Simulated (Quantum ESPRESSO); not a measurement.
ScF3:

```
Sc F
1.0
     4.01245    0.00000    0.00000
     0.00000    4.01245    0.00000
     0.00000    0.00000    4.01245
Sc F
1 3
Cartesian
  0.0000 0.0000 0.0000
  0.0000 0.0000 2.0062
  0.0000 2.0062 0.0000
  2.0062 0.0000 0.0000
```

Base run:

| Property | Result |
| --- | --- |
| Program | Quantum ESPRESSO 7.5 |
| Functional | PBE |
| Potentials or basis | SSSP 1.3 efficiency PBE |
| Cutoff | 816 eV |
| Density cutoff | 5987 eV |
| k mesh | 7 × 7 × 7 |
| Occupations | fermi-dirac, width 0.05 eV |
| Spin | no spin polarisation |

Its results: band gap on the k mesh 6.40 eV, indirect (least direct gap 6.89 eV); pressure 4.2 GPa.

Question: The run is repeated on the same cell with these changes: potentials or basis from SSSP 1.3 efficiency PBE to PseudoDojo 0.4.1 SR PBE standard; cutoff from 816 eV to 1143 eV; density cutoff from 5987 eV to 4572 eV. What comes out?

Answer: Band gap on the k mesh 6.40 eV, indirect (least direct gap 6.90 eV); pressure 3.4 GPa.

Caveats: an odd mesh through Γ misses points on the zone boundary, where band edges often lie (some runs).

Wall-clock times with 4 atoms in the input: PBE single point, 29 s; PBE band structure, 91 s. They ran on one thread of Intel Xeon at 2.7 GHz. This isn't a like-for-like benchmark. The hosts were shared with other jobs, which can slow a run.
